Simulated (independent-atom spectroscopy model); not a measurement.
# Photoelectron survey of Ni₃Te₄

Material: Ni₃Te₄, density 8.012 g/cm³ (from a DFT-relaxed cell). Peak areas are calculated for a homogeneous solid (computed cross sections, dipole angular factors, TPP-2M paths, tabulated binding energies of the elements, no chemical shifts). The TPP-2M gap parameter is set to 0, which shortens the paths if the solid is an insulator. Listed are full shells bound by more than 14 eV, with kinetic energy above 150 eV and area above 1 % of the strongest (a doublet is listed only if both partners pass the cuts on binding and kinetic energy, and then whole if its stronger partner passes 1 %); Auger lines and the 2s levels of N, O and F are left out, and shallow levels are bands in real solids.

Input settings:

```yaml
task: "xps"
elements: ["Ni", "Te"]
counts: [3, 4]
density: 8.012   # g/cm^3
photon_energy: 1486.7   # eV
source_analyser_angle: 45   # deg
valence_electrons: 54
tpp_gap_parameter: 0.0   # eV
```

Conditions: photon energy 1486.7 eV, 45° between source and analyser.

```
binding energy (eV)  assignment  relative intensity
               40.4    Te 4d5/2                16.6
               41.9    Te 4d3/2                11.5
               66.2    Ni 3p3/2                 8.1
               68.0    Ni 3p1/2                 4.2
              103.3       Te 4p                22.0
              110.8       Ni 3s                 4.5
              169.4       Te 4s                 5.9
              573.0    Te 3d5/2               100.0
              583.4    Te 3d3/2                68.6
              820.8    Te 3p3/2                44.2
              852.7    Ni 2p3/2                44.2
              870.0    Ni 2p1/2                22.5
              870.8    Te 3p1/2                20.1
             1006.0       Te 3s                11.3
             1008.6       Ni 2s                12.3
```

**Question.** How do the shares of the listed intensity compare with the atomic fractions?

**Answer.** Te: 75.8 % of the intensity, 57.1 % of the atoms; Ni: 24.2 % of the intensity, 42.9 % of the atoms. Subshell cross sections and mean free paths differ from peak to peak.
